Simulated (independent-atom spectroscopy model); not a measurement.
Simulated characterisation of La₂MoO₆

Density 5.836 g/cm³ (from a cell in the Crystallography Open Database); formula mass 470 g/mol; mass fractions La 59.1 %, Mo 20.4 %, O 20.4 %.

**X-ray optical constants.** Calculated from Henke scattering factors for independent atoms, n = 1 − δ + iβ; rough below about 100 eV and near edges. The attenuation length counts photoabsorption alone, and no critical angle is given where β exceeds 0.3 δ.

| hν (eV) | δ | β | attenuation length (μm) | critical angle (°) |
| --- | --- | --- | --- | --- |
| 55.9 | 1.124e-01 | 6.823e-02 | 0.0259 | – |
| 91.84 | 3.228e-02 | 1.367e-02 | 0.0786 | – |
| 183.3 | 1.694e-02 | 2.343e-03 | 0.230 | 10.5 |
| 524.9 | 1.802e-03 | 7.961e-04 | 0.236 | – |
| 676.8 | 1.338e-03 | 5.970e-04 | 0.244 | – |
| 2270 | 1.843e-04 | 3.503e-05 | 1.24 | 1.10 |
| 4510.8 | 4.837e-05 | 4.701e-06 | 4.65 | 0.564 |
| 5760 | 2.835e-05 | 4.103e-06 | 4.17 | 0.431 |
| 8047.8 | 1.606e-05 | 1.791e-06 | 6.85 | 0.325 |
| 17479.3 | 3.413e-06 | 1.008e-07 | 56.0 | 0.150 |
| 20900 | 2.374e-06 | 8.636e-08 | 54.7 | 0.125 |

The total electron density is 1.53 per Å³.

**Electron-excited X-ray lines.** Simulated for a thin foil from relativistic binary-encounter-Bethe cross sections with tabulated yields, Coster-Kronig feeding and branching; no absorption or detector response. Only a fixed set of main lines is modelled (Kα, Kβ; from Sc Lℓ, Lη, Lα, Lβ1-4,6,15, Lγ1-3; from Gd Mα and Mβ, which are rough), and Siegbahn partners within 80 eV are merged at their weighted mean. Lines under 0.5 % are left out.

Conditions: 200 keV beam, spectrum up to 10 keV.

Peaks as energy (keV) (assignment, relative intensity): 0.525 (O Kα1,2, 100.0), 2.016 (Mo Lℓ, 1.3), 2.293 (Mo Lα1,2, 35.4), 2.395 (Mo Lβ1, 12.8), 2.467 (Mo Lβ3,4, 2.8), 2.518 (Mo Lβ2,15, 1.2), 4.121 (La Lℓ, 2.4), 4.529 (La Lη, 0.74), 4.649 (La Lα1,2, 60.6), 5.042 (La Lβ1, 26.9), 5.062 (La Lβ4, 4.1), 5.143 (La Lβ3, 6.3), 5.212 (La Lβ6, 0.54), 5.384 (La Lβ2,15, 9.9), 5.792 (La Lγ1, 4.5), 6.069 (La Lγ2,3, 2.4).

**Electron mean free paths.** Computed with TPP-2M (inelastic) and free-atom Dirac partial waves (elastic, transport); the effective attenuation length for overlayers is L = λ(1 − 0.738 ω) with albedo ω = λ/(λ + λ_tr). The TPP-2M gap parameter is set to 0, which shortens the paths if the solid is an insulator. Both formulas are extrapolated above 2 keV.

TPP-2M valence count per formula unit: 60; free-electron plasmon energy 24.9 eV.

```tsv
energy (eV)	inelastic λ (nm)	elastic (nm)	transport (nm)	albedo	attenuation length (nm)
100	0.493	0.260	0.810	0.378	0.355
200	0.641	0.396	1.32	0.327	0.486
300	0.804	0.493	1.81	0.308	0.622
502	1.12	0.646	2.91	0.279	0.893
1200	2.13	1.06	7.88	0.213	1.79
1660	2.74	1.28	11.9	0.187	2.36
5000	6.68	2.58	55.3	0.108	6.15
10000	12.0	4.13	157	0.071	11.3
```
